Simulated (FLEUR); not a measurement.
# ZrS2 (P-3m1) in FLEUR: further runs, part 2 of 2

FLEUR MaX-R8.1 (later development tree). Earlier steps stand in the parts before.

## 3. Band structure, PBE

Changes to inp.xml since step 2:

```diff
@@ -6,8 +6,8 @@
    <calculationSetup>
-      <cutoffs Kmax="5.08" Gmax="15.7" GmaxXC="15.7" numbands="150"/>
+      <cutoffs Kmax="5.08" Gmax="15.7" GmaxXC="15.7" numbands="0"/>
       <scfLoop itmax="60" minDistance="0.00001" maxIterBroyd="15" imix="Anderson" alpha="0.05" precondParam="0.0" spinf="2.0" sdNocoIR="T"/>
       <coreElectrons ctail="T" frcor="F" kcrel="0" coretail_lmax="0"/>
-      <xcFunctional name="Rpbe" relativisticCorrections="F"/>
+      <xcFunctional name="pbe" relativisticCorrections="F"/>
       <magnetism jspins="1"/>
-      <soc l_soc="T" theta="0.0" phi="0.0" spav="F"/>
+      <soc l_soc="F" theta="0.0" phi="0.0" spav="F"/>
       <expertModes spex="0" secvar="F"/>
```

File crystal.txt:

```
ZrS2
&input cartesian=F /
3.6913825498  0.0000000000  0.0000000000
-1.8456912749  3.1968310632  0.0000000000
0.0000000000  0.0000000000  6.0410770100
1.8897261246
1.0 1.0 1.0

3
40 0.0000000000  0.0000000000  0.0000000000
16 0.3333333333  0.6666666667  0.2379099700
16 0.6666666667  0.3333333333  0.7620900300

&kpt div1=8 div2=8 div3=5 gamma=T /
```

Changes to inp.xml (bands) since step 2:

```diff
@@ -6,8 +6,8 @@
    <calculationSetup>
-      <cutoffs Kmax="5.08" Gmax="15.7" GmaxXC="15.7" numbands="150"/>
+      <cutoffs Kmax="5.08" Gmax="15.7" GmaxXC="15.7" numbands="0"/>
       <scfLoop itmax="60" minDistance="0.00001" maxIterBroyd="15" imix="Anderson" alpha="0.05" precondParam="0.0" spinf="2.0" sdNocoIR="T"/>
       <coreElectrons ctail="T" frcor="F" kcrel="0" coretail_lmax="0"/>
-      <xcFunctional name="Rpbe" relativisticCorrections="F"/>
+      <xcFunctional name="pbe" relativisticCorrections="F"/>
       <magnetism jspins="1"/>
-      <soc l_soc="T" theta="0.0" phi="0.0" spav="F"/>
+      <soc l_soc="F" theta="0.0" phi="0.0" spav="F"/>
       <expertModes spex="0" secvar="F"/>
```

Potentials or basis: all-electron, FLAPW.

Started as:

```sh
inpgen -f crystal.txt -profile fastHighL
# inp.xml edited to the form shown
fleur_MPI
fleur_MPI   # second run, on inp.xml (bands)
```

Run time: 13 min. Hardware: 1 thread of Arm Neoverse N1, shared host; peak memory 0.12 GiB.

It converged, with:

- Free energy: -119669.7599 eV
- Band gap on the k mesh: 1.05 eV, indirect (least direct gap 1.64 eV)
- Band gap along the path: 1.03 eV, indirect (least direct gap 1.64 eV)
- Valence electrons inside the program's atomic spheres: Zr 9.79; S 3.69 (radii Zr 2.57, S 1.93 bohr)

Levels at the corners of the path, in eV from the valence-band top:
```
point  band 9  band 10  band 11  band 12  band 13  band 14  band 15  band 16
    Γ   -2.77    -0.09    -0.09    -0.05     1.59     1.59     2.43     5.00
    M   -2.45    -2.34    -1.65    -1.17     1.20     3.24     3.50     5.67
    K   -3.26    -1.97    -1.97    -1.42     2.20     3.18     3.18     4.99
    Γ   -2.77    -0.09    -0.09    -0.05     1.59     1.59     2.43     5.00
    A   -2.74    -1.57    -0.19    -0.19     1.56     1.56     2.75     5.29
    L   -2.56    -2.20    -0.98    -0.79     1.03     3.23     3.50     5.29
    H   -3.03    -1.84    -1.74    -1.74     2.29     2.93     2.93     5.50
    A   -2.74    -1.57    -0.19    -0.19     1.56     1.56     2.75     5.29
    L   -2.56    -2.20    -0.98    -0.79     1.03     3.23     3.50     5.29
    M   -2.45    -2.34    -1.65    -1.17     1.20     3.24     3.50     5.67
    K   -3.26    -1.97    -1.97    -1.42     2.20     3.18     3.18     4.99
    H   -3.03    -1.84    -1.74    -1.74     2.29     2.93     2.93     5.50
```

Core levels (eV from the Fermi level):
| atom | levels |
| --- | --- |
| 1 Zr | 1s1/2 -17811.8, 2s1/2 -2462.9, 2p1/2 -2254.0, 2p3/2 -2168.1, 3s1/2 -399.1, 3p1/2 -321.3, 3p3/2 -307.7, 3d3/2 -170.6, 3d5/2 -168.1 |
| 2 S | 1s1/2 -2398.2, 2s1/2 -204.3, 2p1/2 -150.0, 2p3/2 -148.7 |
| 3 S | 1s1/2 -2398.2, 2s1/2 -204.3, 2p1/2 -150.0, 2p3/2 -148.7 |

## 4. Band structure, PBE, spin-orbit coupling, no magnetisation

Changes to inp.xml since step 3:

```diff
@@ -6,3 +6,3 @@
    <calculationSetup>
-      <cutoffs Kmax="5.08" Gmax="15.7" GmaxXC="15.7" numbands="0"/>
+      <cutoffs Kmax="5.08" Gmax="15.7" GmaxXC="15.7" numbands="150"/>
       <scfLoop itmax="60" minDistance="0.00001" maxIterBroyd="15" imix="Anderson" alpha="0.05" precondParam="0.0" spinf="2.0" sdNocoIR="T"/>
@@ -11,3 +11,3 @@
       <magnetism jspins="1"/>
-      <soc l_soc="F" theta="0.0" phi="0.0" spav="F"/>
+      <soc l_soc="T" theta="0.0" phi="0.0" spav="F"/>
       <expertModes spex="0" secvar="F"/>
```

crystal.txt, as its differences from that of step 3:

```diff
@@ -13,2 +13,3 @@
 
-&kpt div1=8 div2=8 div3=5 gamma=T /
+&soc 0.0 0.0 /
+&kpt div1=6 div2=6 div3=4 gamma=T /
```

Changes to inp.xml (bands) since step 3:

```diff
@@ -6,3 +6,3 @@
    <calculationSetup>
-      <cutoffs Kmax="5.08" Gmax="15.7" GmaxXC="15.7" numbands="0"/>
+      <cutoffs Kmax="5.08" Gmax="15.7" GmaxXC="15.7" numbands="150"/>
       <scfLoop itmax="60" minDistance="0.00001" maxIterBroyd="15" imix="Anderson" alpha="0.05" precondParam="0.0" spinf="2.0" sdNocoIR="T"/>
@@ -11,3 +11,3 @@
       <magnetism jspins="1"/>
-      <soc l_soc="F" theta="0.0" phi="0.0" spav="F"/>
+      <soc l_soc="T" theta="0.0" phi="0.0" spav="F"/>
       <expertModes spex="0" secvar="F"/>
```

Started as:

```sh
inpgen -f crystal.txt -profile fastHighL
# inp.xml edited to the form shown
fleur_MPI
fleur_MPI   # second run, on inp.xml (bands)
```

Run time: 18 min. Hardware: 1 thread of Arm Neoverse N1, shared host; peak memory 0.28 GiB.

It converged, with:

```
Free energy                                           : -119669.8141 eV
Band gap on the k mesh                                : 1.05 eV, indirect (least direct gap 1.60 eV)
Band gap along the path                               : 1.02 eV, indirect (least direct gap 1.60 eV)
Valence electrons inside the program's atomic spheres : Zr 9.79; S 3.69 (radii Zr 2.57, S 1.93 bohr)
```

Levels at the corners of the path, in eV from the valence-band top:
```
point  band 20  band 21  band 22  band 23  band 24  band 25  band 26  band 27  band 28  band 29
    Γ    -0.16    -0.05    -0.05    -0.03    -0.03     1.57     1.57     1.58     1.58     2.43
    M    -2.35    -1.66    -1.66    -1.16    -1.16     1.19     1.19     3.23     3.23     3.50
    K    -1.98    -1.97    -1.97    -1.42    -1.42     2.19     2.19     3.14     3.14     3.21
    Γ    -0.16    -0.05    -0.05    -0.03    -0.03     1.57     1.57     1.58     1.58     2.43
    A    -1.58    -0.23    -0.23    -0.15    -0.15     1.55     1.55     1.55     1.55     2.74
    L    -2.20    -0.99    -0.99    -0.78    -0.78     1.02     1.02     3.22     3.22     3.50
    H    -1.85    -1.75    -1.75    -1.74    -1.74     2.28     2.28     2.89     2.89     2.96
    A    -1.58    -0.23    -0.23    -0.15    -0.15     1.55     1.55     1.55     1.55     2.74
    L    -2.20    -0.99    -0.99    -0.78    -0.78     1.02     1.02     3.22     3.22     3.50
    M    -2.35    -1.66    -1.66    -1.16    -1.16     1.19     1.19     3.23     3.23     3.50
    K    -1.98    -1.97    -1.97    -1.42    -1.42     2.19     2.19     3.14     3.14     3.21
    H    -1.85    -1.75    -1.75    -1.74    -1.74     2.28     2.28     2.89     2.89     2.96
```

Core levels (eV from the Fermi level):
| atom | levels |
| --- | --- |
| 1 Zr | 1s1/2 -17811.8, 2s1/2 -2462.9, 2p1/2 -2254.0, 2p3/2 -2168.1, 3s1/2 -399.1, 3p1/2 -321.3, 3p3/2 -307.6, 3d3/2 -170.6, 3d5/2 -168.1 |
| 2 S | 1s1/2 -2398.1, 2s1/2 -204.3, 2p1/2 -149.9, 2p3/2 -148.7 |
| 3 S | 1s1/2 -2398.1, 2s1/2 -204.3, 2p1/2 -149.9, 2p3/2 -148.7 |

Caveat: spin-orbit coupling is added in second variation on a limited number of bands.

## 5. Overview

```csv
level,spin,k mesh,gap on the mesh (eV)
RPBE,"SOC, no magnetisation",6 × 6 × 4,1.23
PBE,off,8 × 8 × 5,1.05
PBE,"SOC, no magnetisation",6 × 6 × 4,1.05
```

Alike in all rows: task band structure; potentials or basis all-electron, FLAPW; cell as given; smearing fermi-dirac 0.05 eV; kmax 5.08 1/bohr.

Caveats: spin-orbit coupling is added in second variation on a limited number of bands (some runs).

Compare energies only between runs with the same functional and basis.

## 6. Against experiment

Step 2. Against the measured gap of ZrS2, 1.68 eV (indirect; quoted in “Stress-Tuned Optical Transitions in Layered 1T-MX2 (M= Hf, Zr, Sn; X= S, Se) Crystals”, 2022, arxiv:2210.12074), the calculated 1.20 eV is off by -0.48 eV. The value is that of RPBE, without temperature or zero-point motion. Semilocal functionals fall short of measured gaps as a rule. The cell is a database's relaxed one, not the measured one, which moves gaps too.

Step 3. Measured gap of ZrS2: 1.68 eV (indirect; quoted in “Stress-Tuned Optical Transitions in Layered 1T-MX2 (M= Hf, Zr, Sn; X= S, Se) Crystals”, 2022, arxiv:2210.12074). This calculation gives 1.03 eV (-0.65 eV). Spin-orbit coupling on Zr is left out. The value is that of PBE, without temperature or zero-point motion. Semilocal functionals fall short of measured gaps as a rule. The cell is a database's relaxed one, not the measured one, which moves gaps too.

Step 4. Measured gap of ZrS2: 1.68 eV (indirect; quoted in “Stress-Tuned Optical Transitions in Layered 1T-MX2 (M= Hf, Zr, Sn; X= S, Se) Crystals”, 2022, arxiv:2210.12074). This calculation gives 1.02 eV (-0.66 eV). The value is that of PBE, without temperature or zero-point motion. Semilocal functionals fall short of measured gaps as a rule. The cell is a database's relaxed one, not the measured one, which moves gaps too.
